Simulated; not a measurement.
## LiTaO3 under strain: Field gradients at the nuclei

The cell is a COD entry, relaxed with PBE at fixed cell and then changed (z stretched by 1 %, ions relaxed).

```
Li Ta O
1.0
     2.57665    1.48763    4.63947
    -2.57665    1.48763    4.63947
     0.00000   -2.97525    4.63947
Li Ta O
2 2 6
Cartesian
  0.0000 0.0000 3.9973
  0.0000 0.0000 10.9565
  0.0000 0.0000 0.0704
  0.0000 0.0000 7.0296
  -0.6453 -1.4441 5.6757
  1.5733 0.1632 5.6757
  -0.9280 1.2809 5.6757
  -1.6487 -0.2067 7.9954
  0.6453 1.5311 7.9954
  1.0033 -1.3245 7.9954
```

Sites (sets of like atoms) are named by element and the number of their first atom in this list.

Level of theory: DFT, PBE, plane waves and PAW, scalar-relativistic, 420 eV cutoff, Γ-centred 7×7×7 k-points, Fermi–Dirac smearing 0.02 eV.

V_zz is the principal component of the electric field gradient with the largest magnitude, η = (V_xx − V_yy)/V_zz and C_Q = eQV_zz/h.

Li-7: I = 3/2, Q = -40.10 mb; Ta-181: I = 7/2, Q = 3170 mb; ¹⁷O: I = 5/2, Q = -25.58 mb. Q values from Pyykkö, Mol. Phys. 116, 1328 (2018).

```csv
site,atoms (order as listed),first shell,V_zz (10²¹ V/m²),η,C_Q (MHz)
Li,"1, 2",6 O at 2.04–2.31 Å,0.086,0.00,-0.084
Ta,"3, 4",6 O at 1.92–2.08 Å,2.61,0.00,200
O,"5, 6, 7, 8, 9, 10","2 Ta at 1.92–2.08 Å, 2 Li at 2.04–2.31 Å; also 1 Li at 3.29 Å",2.10,0.72,-1.30
```

An axis of threefold or higher order runs through Li and Ta, so V_zz lies along it and η is zero.

Without spin–orbit coupling the gradients at and beside Ta can be off by some per cent, at some sites by more. With these PAW files V_zz is typically within 2 to 3 % of all-electron values, but misses above 10 % occur on Li, Ta.

Time and hardware: the run behind this (10 atoms in its input) took 7.7 s of wall time on 4 threads of Intel Xeon 6975P-C (Granite Rapids), with a peak memory of 0.62 GiB. The command was `dft run input.yaml --threads 4 --pin off --max-ram 8192MiB --backend cpu --events-out ev --progress --plain --runs-dir out`. The host was shared, and the program was a development build.
